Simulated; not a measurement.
**NiO at several levels of theory**

One geometry, relaxed with PBE, and single points on it; plane waves with PAW potentials, scalar-relativistic unless the row names spin-orbit coupling. Collinear spin, ending at 1.8 μB a primitive cell. +U rows take U_eff Ni 6.20 eV on the d shells. Meshes are on the primitive cell of 2 atoms. Gaps are the least over mesh and band path; pressure is positive in compression. Smearing is Gaussian, 0.10 eV.

```cif
data_structure
_symmetry_space_group_name_H-M 'Fm-3m'
_symmetry_Int_Tables_number 225
_cell_length_a 4.2164
_cell_length_b 4.2164
_cell_length_c 4.2164
_cell_angle_alpha 90.000
_cell_angle_beta 90.000
_cell_angle_gamma 90.000
_cell_volume 74.96
loop_
_atom_site_label
_atom_site_type_symbol
_atom_site_symmetry_multiplicity
_atom_site_Wyckoff_symbol
_atom_site_fract_x
_atom_site_fract_y
_atom_site_fract_z
_atom_site_occupancy
Ni1 Ni 4 a 0.00000 0.00000 0.00000 1
O1 O 4 b 0.50000 0.00000 0.00000 1
```

| level | cutoff (eV) | k mesh | gap (eV) | pressure (GPa) | largest moment (μB) | rough cost with bands (core-min) |
| --- | --- | --- | --- | --- | --- | --- |
| PBE | 420 | 18×18×18 | 0 | 0.0 | 1.46 | 0.5 |

Task: What do r2SCAN, PBE+U, LDA give on the same cell?

Result:
| level | cutoff (eV) | k mesh | gap (eV) | pressure (GPa) | largest moment (μB) | rough cost with bands (core-min) |
| --- | --- | --- | --- | --- | --- | --- |
| r2SCAN | 500 | 18×18×18 | 0.89 | -4.1 | 1.67 | 1.2 |
| PBE+U | 420 | 18×18×18 | 2.12 | 7.1 | 1.73 | 1.1 |
| LDA | 420 | 18×18×18 | 0 | -24.8 | 0.15 | 1.2 |

The state reached may not be the lowest one. The cell holds one magnetic atom, so it can only be ferromagnetic; an antiferromagnetic order may lie lower.

Hardware for the timed runs behind this: one thread of Arm Neoverse V1. The hosts were shared with other jobs. The program was a development build.
